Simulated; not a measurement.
Magnetovolume behaviour of Fe (Fmmm)

```
Fe
1.0
     1.70008   -1.72624    0.00000
     1.70008    1.72624    0.00000
     0.00000    0.00000    3.70970
Fe
2
Direct
  0.50000 0.50000 0.50000
  0.00000 0.00000 0.00000
```

The reference geometry is a structure from the Materials Project; nothing is relaxed.

Functional, mesh and filling: LDA, 13×13×9 k mesh, Fermi–Dirac smearing of 0.08 eV. PAW means the program on its default frozen-core files; LAPW is all-electron LAPW. Site moments are integrated in spheres about the atoms, whose radii differ between the methods. Start moments of the first PAW run (μB): Fe1 -3, Fe2 3.

The cell shown is scaled evenly to other volumes, and every spin-polarised run starts from the same moments.

The search for lower states is left at its default.

**Question.** Over V/V₀ from 0.7 to 1.12, do the moments collapse, and if so where?

**Answer.** The moments are gone at V/V₀ = 0.82 (31 GPa) and below, and present from 0.88 (5 GPa) upwards, where the largest is 0.73 μB at first. Between V/V₀ = 0.94 and 0.88 the largest moment drops from 1.14 to 0.73 μB.
```csv
V/V₀,Å³/atom,M PAW (μB/cell),M LAPW (μB/cell),"largest site moment, PAW (μB)",P PAW (GPa),P LAPW (GPa),"F − F(unpolarised), PAW (meV/atom)"
0.7,7.62,0.00,–,0.00,134.7,–,0
0.76,8.27,0.00,0.00,0.00,72.9,72.8,0
0.82,8.93,0.00,–,0.00,30.8,–,0
0.88,9.58,0.00,0.00,0.73,5.4,5.5,-2
0.94,10.23,0.00,0.00,1.14,-10.7,-10.8,-25
1,10.89,0.00,0.00,1.39,-22.3,-22.3,-59
1.06,11.54,0.00,–,1.61,-29.7,–,-100
1.12,12.19,0.00,0.00,1.82,-34.1,-34.2,-147
```

**Question.** Fit a third-order Birch–Murnaghan equation to the PAW pressures of the magnetic runs between 0.85 and 1.11 V₀. What are the zero-pressure volume and bulk modulus, and what do the unpolarised runs give?

**Answer.** V = 9.77 Å³/atom (0.898 V₀), B = 262 GPa, B′ = 4.6, with a worst miss of 0.17 GPa. The unpolarised pressures, 1.9, -17.9, -31.4, -40.5 GPa at V/V₀ = 0.88, 0.94, 1, 1.06, give 9.63 Å³/atom and 341 GPa, so the moments change the volume by +1.5 %. Cell shape and inner coordinates are held, so these aren't the relaxed crystal's values unless symmetry fixes them.

The PAW files were made with PBE; the program remakes their cores once for the run's functional and then keeps them frozen. This cell lies far from its zero-pressure volume, so the numbers describe the cell as given rather than the relaxed compound.  None of this fixes the real material's magnetic order: only patterns that fit the cell were computed, at zero temperature, with a functional that can overstate moments. Left out because they may lie on a higher state: PAW, volume scaled by 1.2; LAPW, volume scaled by 1.2; PAW, volume scaled by 1.2, start moments a quarter as large.

Cost: 22 timed runs behind this (inputs of 2 atoms) took 4.9 s to 3.1 min of wall time each (median 27 s), on one thread of Arm Neoverse V1. Launch command: `dft run input.yaml --threads 1 --pin off --max-ram 3072MiB --backend cpu --events-out ev --progress --plain --runs-dir out`. The hosts were shared, so the times are rough. The program was a development build.
